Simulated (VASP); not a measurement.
# HfS (P-6m2) in VASP: equation of state

How stiff is HfS in PBE, and what volume does it want? The cell is scaled to several volumes.

All numbers are computed with VASP 6.6.1; they aren't measurements. Logs are shortened: lines on timing, memory, paths and dates and some standing lists are left out, and cuts for length are marked.

### 1 The structure

It takes space group P-6m2 (No. 187, hexagonal). The conventional cell has a = 3.385 Å, b = 3.385 Å, c = 3.429 Å, α = 90.00°, β = 90.00°, γ = 120.00°. Around Hf (site symmetry -6m2) lie 6 S at 2.60 Å. Around S (site symmetry -6m2) lie 6 Hf at 2.60 Å.

The cell comes from a database or a generator and needn't be the stable form of this composition.

### 2 Equation of state, PBE, 16.00 Å³/atom (volume scaled by 0.94)

Input file INCAR:

```
SYSTEM = HfS
PREC = Accurate
ENCUT = 520
EDIFF = 1E-7
ISMEAR = -1
SIGMA = 0.05
LREAL = .False.
LASPH = .True.
NELM = 60
ALGO = Normal
ISIF = 2
LWAVE = .False.
LCHARG = .False.
GGA = PE
NBANDS = 15
```

Input file KPOINTS:

```
Automatic mesh
0
Gamma
  9 9 8
  0 0 0
```

Input file POSCAR:

```
HfS
1.0
    3.3160909735      0.0000000000      0.0000000000
   -1.6580454868      2.8718190243      0.0000000000
    0.0000000000      0.0000000000      3.3592319099
Hf S
1 1
Direct
    0.0000000000      0.0000000000      0.0000000000
    0.6666666667      0.3333333333      0.5000000000
```

Potentials or basis: VASP PAW PBE potentials, release 64 (Hf_pv, S).

The run is started by

```
cat potpaw_PBE.64/Hf_pv/POTCAR potpaw_PBE.64/S/POTCAR > POTCAR
mpirun -np 1 vasp_std > vasp.out
```

OUTCAR:

```text
SYSTEM = HfS
   PREC = Accurate
   ENCUT = 520
   EDIFF = 1E-7
   ISMEAR = -1
   LREAL = .False.
   LASPH = .True.
   NELM = 60
   ISIF = 2
   GGA = PE

 ion  position               nearest neighbor table
   1  0.000  0.000  0.000-   2 2.55   2 2.55   2 2.55   2 2.55   2 2.55   2 2.55
   2  0.667  0.333  0.500-   1 2.55   1 2.55   1 2.55   1 2.55   1 2.55   1 2.55

  LATTYP: Found a hexagonal cell.
 ALAT       =     3.3160909735
 C/A-ratio  =     1.0130095757

  Lattice vectors:

 A1 = (   3.3160909735,   0.0000000000,   0.0000000000)
 A2 = (  -1.6580454868,   2.8718190243,   0.0000000000)
 A3 = (   0.0000000000,   0.0000000000,   3.3592319099)

Analysis of symmetry for initial positions (statically):
=====================================================================
 Subroutine PRICEL returns:
 Original cell was already a primitive cell.

 Routine SETGRP: Setting up the symmetry group for a
 hexagonal supercell.

 Subroutine GETGRP returns: Found 12 space group operations
 (whereof 12 operations were pure point group operations)
 out of a pool of 24 trial point group operations.

The static configuration has the point symmetry D_3h.

Analysis of symmetry for dynamics (positions and initial velocities):
=====================================================================
 Subroutine PRICEL returns:
 Original cell was already a primitive cell.

 Routine SETGRP: Setting up the symmetry group for a
 hexagonal supercell.

 Subroutine GETGRP returns: Found 12 space group operations
 (whereof 12 operations were pure point group operations)
 out of a pool of 24 trial point group operations.

The dynamic configuration has the point symmetry D_3h.

 Subroutine INISYM returns: Found 12 space group operations
 (whereof 12 operations are pure point group operations),
 and found     1 'primitive' translations

----------------------------------------------------------------------------------------

                                     Primitive cell

  volume of cell :      31.9907

  direct lattice vectors                    reciprocal lattice vectors
     3.316090974  0.000000000  0.000000000     0.301559881  0.174105679  0.000000000
    -1.658045487  2.871819024  0.000000000     0.000000000  0.348211357  0.000000000
     0.000000000  0.000000000  3.359231910     0.000000000  0.000000000  0.297687098

  length of vectors
     3.316090974  3.316090974  3.359231910     0.348211357  0.348211357  0.297687098

  position of ions in fractional coordinates (direct lattice)
     0.000000000  0.000000000  0.000000000
     0.666666667  0.333333333  0.500000000

  ion indices of the primitive-cell ions
   primitive index   ion index
                 1           1
                 2           2

----------------------------------------------------------------------------------------

 KPOINTS: Automatic mesh

Automatic generation of k-mesh.
 Grid dimensions read from file:
 generate k-points for:    9    9    8

 Generating k-lattice:

  Cartesian coordinates                     Fractional coordinates (reciprocal lattice)
     0.033506653  0.019345075  0.000000000     0.111111111  0.000000000  0.000000000
     0.000000000  0.038690151  0.000000000     0.000000000  0.111111111  0.000000000
     0.000000000  0.000000000  0.037210887     0.000000000  0.000000000  0.125000000

  Length of vectors
     0.038690151  0.038690151  0.037210887

  Shift w.r.t. Gamma in fractional coordinates (k-lattice)
     0.000000000  0.000000000  0.000000000

 Subroutine IBZKPT returns following result:
 ===========================================

 Found     60 irreducible k-points:

 Following reciprocal coordinates:
            Coordinates               Weight
  0.000000  0.000000  0.000000      1.000000
  0.111111  0.000000  0.000000      6.000000
  0.222222 -0.000000  0.000000      6.000000
  0.333333 -0.000000  0.000000      6.000000
  0.444444 -0.000000  0.000000      6.000000
  0.111111  0.111111  0.000000      6.000000
[... 42 lines left out ...]
  0.000000  0.000000  0.500000      1.000000
  0.111111  0.000000  0.500000      6.000000
 [... further k-points ...]
   k-points           NKPTS =     60   k-points in BZ     NKDIM =     60   number of bands    NBANDS=     15
   number of dos      NEDOS =    301   number of ions     NIONS =      2
   total plane-waves  NPLWV =  21952
   dimension x,y,z NGX =    28 NGY =   28 NGZ =   28
   dimension x,y,z NGXF=    56 NGYF=   56 NGZF=   56
   ions per type =               1   1
   NGX,Y,Z   is equivalent  to a cutoff of  14.04, 14.04, 13.86 a.u.
   NGXF,Y,Z  is equivalent  to a cutoff of  28.07, 28.07, 27.71 a.u.
 SYSTEM =  HfS
   PREC   = accura    normal or accurate (medium, high low for compatibility)
   ISTART =      0    job   : 0-new  1-cont  2-samecut
   ICHARG =      2    charge: 1-file 2-atom 10-const
   ISPIN  =      1    spin polarized calculation?
   LNONCOLLINEAR =      F non collinear calculations
   LSORBIT =      F    spin-orbit coupling
   LASPH  =      T    aspherical Exc in radial PAW
   ENCUT  =  520.0 eV  38.22 Ry    6.18 a.u.   6.17  6.17  6.25*2*pi/ulx,y,z
   NELM   =     60;   NELMIN=  2; NELMDL= -5     # of ELM steps
   EDIFF  = 0.1E-06   stopping-criterion for ELM
   LREAL  =      F    real-space projection
   EDIFFG = 0.1E-05   stopping-criterion for IOM
   NSW    =      0    number of steps for IOM
   IBRION =     -1    ionic relax: 0-MD 1-quasi-New 2-CG
   NFREE  =      0    steps in history (QN), initial steepest desc. (CG)
   ISIF   =      2    stress and relaxation
   ISYM   =      2    0-nonsym 1-usesym 2-fastsym
   POTIM  = 0.5000    time-step for ionic-motion
   TEBEG  =    0.0;   TEEND  =   0.0 temperature during run
   PSTRESS=    0.0 pullay stress
   NELECT =      16.0000    total number of electrons
   NUPDOWN=      -1.0000    fix difference up-down
   EMIN   =  10.00;   EMAX   =-10.00  energy-range for DOS
   EFERMI =   0.00;   METHOD = LEGACY
   ISMEAR =    -1;   SIGMA  =   0.05  broadening in eV -4-tet -1-fermi 0-gaus
   EFERMI_NEDOS =   21; number of points for ismear=-14 and -15
   IALGO  =     38    algorithm
   IMIX   =      4    mixing-type and parameters
     AMIX     =   0.40;   BMIX     =  1.00
     AMIX_MAG =   1.60;   BMIX_MAG =  1.00
  volume/ion in A,a.u.               =      16.00       107.94
  Fermi-wavevector in a.u.,A,eV,Ry     =   1.299492  2.455684 22.975884  1.688680
  Thomas-Fermi vector in A             =   2.430752
   LORBIT       =      0    0 simple, 1 ext, 2 COOP (PROOUT), +10 PAW based schemes
   GGA     = PE    functional components
   LHFCALC =     F    Hartree Fock is set to
   AEXX    =    0.0000 exact exchange contribution
   IVDW    =     0    specifies the selected vdW correction
   LEPSILON=     F    determine dielectric tensor
   LRPA    =     F    only Hartree local field effects (RPA)
 non-spin polarized calculation
  energy-cutoff  :      520.00
  volume of cell :       31.99
 maximum number of plane-waves:       876
 NGX is ok and might be reduce to    28
   NGX = 13   NGY = 13   NGZ = 13

 number of electron      15.9999998 magnetization

 Free energy of the ion-electron system (eV)
  ---------------------------------------------------
  ext. energy  EPLUGINS =         0.00000000
  ---------------------------------------------------
  free energy    TOTEN  =       -16.97654275 eV

  energy without entropy =      -16.97556635  energy(sigma->0) =      -16.97605455

 E-fermi :   8.6511     XC(G=0): -11.9450

 val. band max:        8.6337436530   @ k =   0.0000   0.0000   0.3750
 cond. band min:       8.8950439955   @ k =   0.1111   0.0000   0.3750
 fundamental gap:      0.2613003426
 Fermi energy:         8.6511279404

 k-point     1 :       0.0000    0.0000    0.0000
  band No.  band energies     occupation
      1     -22.5275      2.00000
      2     -22.2385      2.00000
      3     -22.2385      2.00000
      4      -8.0351      2.00000
      5       4.5183      2.00000
      6       4.5183      2.00000
      7       4.8415      2.00000
      8       5.3157      2.00000
      9      10.6805      0.00000
     10      11.4351      0.00000
     11      11.4351      0.00000
     12      11.8693      0.00000
     13      11.8693      0.00000
     14      16.6035      0.00000
     15      17.1406      0.00000

 k-point     2 :       0.1111    0.0000    0.0000
  band No.  band energies     occupation
      1     -22.5191      2.00000
      2     -22.2988      2.00000
      3     -22.2514      2.00000
      4      -7.8447      2.00000
      5       3.7638      2.00000
      6       4.5821      2.00000
      7       4.6270      2.00000
      8       5.6265      2.00000
      9      11.0182      0.00000
     10      11.2722      0.00000
     11      11.6737      0.00000
     12      11.7143      0.00000
     13      11.8634      0.00000
     14      16.3027      0.00000
     15      17.6837      0.00000

 k-point     3 :       0.2222   -0.0000    0.0000
  band No.  band energies     occupation
      1     -22.4977      2.00000
      2     -22.4481      2.00000
      3     -22.2839      2.00000
      4      -7.3313      2.00000
      5       2.3934      2.00000
      6       4.1541      2.00000
      7       4.7194      2.00000
      8       6.1643      2.00000
      9      10.0518      0.00000
     10      10.8994      0.00000
     11      12.0308      0.00000
     12      12.2320      0.00000
     13      13.1693      0.00000
     14      16.5963      0.00000
     15      19.0811      0.00000
[... 631 lines left out ...]
 k-point    39 :       0.2222   -0.0000    0.3750
  band No.  band energies     occupation
      1     -22.7915      2.00000
      2     -22.4047      2.00000
      3     -22.2560      2.00000
      4      -6.3500      2.00000
      5       0.7873      2.00000
      6       3.3557      2.00000
      7       4.2215      2.00000
      8       7.4339      2.00000
      9       9.7134      0.00000
     10      10.6224      0.00000
     11      11.9681      0.00000
     12      13.0645      0.00000
     13      15.6570      0.00000
     14      17.0795      0.00000
     15      19.2005      0.00000

 k-point    40 :       0.3333   -0.0000    0.3750
  band No.  band energies     occupation
      1     -22.7484      2.00000
      2     -22.5562      2.00000
      3     -22.2911      2.00000
      4      -6.1850      2.00000
      5       1.1809      2.00000
      6       2.5053      2.00000
      7       3.7603      2.00000
      8       7.2347      2.00000
      9      10.6252      0.00000
     10      11.0136      0.00000
     11      12.9187      0.00000
     12      14.2508      0.00000
     13      15.1156      0.00000
     14      17.6529      0.00000
     15      18.8692      0.00000

 [... further k-points ...]

------------------------ aborting loop because EDIFF is reached ----------------------------------------

  FORCE on cell =-STRESS in cart. coord.  units (eV):
  Direction    XX          YY          ZZ          XY          YZ          ZX
  --------------------------------------------------------------------------------------
  -------------------------------------------------------------------------------------
  Total        2.4326949      2.4326949      2.8828293     -0.0000000      0.0000000      0.0000000
  in kB      121.8357496    121.8357496    144.3796595     -0.0000000      0.0000000      0.0000000
  external PRESSURE =     129.3503862 kB  Pullay stress =       0.0000000 kB

 VOLUME and BASIS-vectors are now :
 -----------------------------------------------------------------------------
  energy-cutoff  :      520.00
  volume of cell :       31.99
      direct lattice vectors                 reciprocal lattice vectors
     3.316090974  0.000000000  0.000000000     0.301559881  0.174105679  0.000000000
    -1.658045487  2.871819024  0.000000000     0.000000000  0.348211357  0.000000000
     0.000000000  0.000000000  3.359231910     0.000000000  0.000000000  0.297687098

 POSITION                                       TOTAL-FORCE (eV/Angst)
 -----------------------------------------------------------------------------------
      0.00000      0.00000      0.00000         0.000000     -0.000000      0.000000
      1.65805      0.95727      1.67962        -0.000000      0.000000      0.000000
 -----------------------------------------------------------------------------------
    total drift:                               -0.000000      0.000000      0.000000

  FREE ENERGIE OF THE ION-ELECTRON SYSTEM (eV)
  ---------------------------------------------------
  free  energy   TOTEN  =       -16.9765427499 eV

  energy  without entropy=      -16.9755663495  energy(sigma->0) =      -16.97605455
```

It took 20 s on 1 thread of AMD EPYC 9R45 (Zen 5), shared host; peak memory 0.14 GiB.

Results:

```
Free energy            : -16.9765 eV
Pressure               : 12.9 GPa
Band gap on the k mesh : none (metal or under the smearing width)
```

### 3 Equation of state, PBE, 16.34 Å³/atom (volume scaled by 0.96)

Input file INCAR:

```
SYSTEM = HfS
PREC = Accurate
ENCUT = 520
EDIFF = 1E-7
ISMEAR = -1
SIGMA = 0.05
LREAL = .FALSE.
LASPH = .TRUE.
NELM = 60
ALGO = Normal
ISIF = 2
LWAVE = .FALSE.
LCHARG = .FALSE.
GGA = PE
NBANDS = 15
```

Input file KPOINTS:

```
Automatic mesh
0
G
  9 9 8
  0 0 0
```

Input file POSCAR:

```
HfS
1.0
    3.3394444963      0.0000000000      0.0000000000
   -1.6697222482      2.8920437683      0.0000000000
    0.0000000000      0.0000000000      3.3828892521
Hf S
1 1
Direct
    0.0000000000      0.0000000000      0.0000000000
    0.6666666667      0.3333333333      0.5000000000
```

Potentials or basis: VASP PAW PBE potentials, release 64 (Hf_pv, S).

The run is started by

```
cat potpaw_PBE.64/Hf_pv/POTCAR potpaw_PBE.64/S/POTCAR > POTCAR
mpirun -np 1 vasp_std > vasp.out
```

It took 21 s on 1 thread of AMD EPYC 9R45 (Zen 5), shared host; peak memory 0.14 GiB.

It converged, with:

| Property | Result |
| --- | --- |
| Free energy | -17.0226 eV |
| Pressure | 8.7 GPa |
| Band gap on the k mesh | none (metal or under the smearing width) |

### 4 Equation of state, PBE, 16.68 Å³/atom (volume scaled by 0.98)

Input file INCAR:

```
ALGO     = Normal         # electronic algorithm
EDIFF    = 1E-7           # SCF threshold, eV
ENCUT    = 520            # plane-wave cutoff, eV
GGA      = PE             # functional
ISIF     = 2              # what is computed and relaxed
ISMEAR   = -1             # smearing method
LASPH    = T              # aspherical terms in the spheres
LCHARG   = F              # write CHGCAR
LREAL    = F              # projectors in reciprocal space
LWAVE    = F              # write WAVECAR
NBANDS   = 15             # bands
NELM     = 100            # most SCF steps
PREC     = Accurate       # precision mode
SIGMA    = 0.05           # smearing width, eV
```

Input file KPOINTS:

```
k-points
0
Gamma
  9 9 8
```

Input file POSCAR:

```
HfS
1.0
    3.3624758758      0.0000000000      0.0000000000
   -1.6812379379      2.9119895280      0.0000000000
    0.0000000000      0.0000000000      3.4062202601
Hf S
1 1
Direct
    0.0000000000      0.0000000000      0.0000000000
    0.6666666667      0.3333333333      0.5000000000
```

The run is started by

```
cat potpaw_PBE.64/Hf_pv/POTCAR potpaw_PBE.64/S/POTCAR > POTCAR
mpirun -np 1 vasp_std > vasp.out
```

Run time: 22 s. Hardware: 1 thread of AMD EPYC 9R45 (Zen 5), shared host; peak memory 0.14 GiB.

Results (log left out):

```yaml
Free_energy: -17.0517 eV
Pressure: 4.9 GPa
Band_gap_on_the_k_mesh: none (metal or under the smearing width)
```

(Part 1 of 2 ends here.)
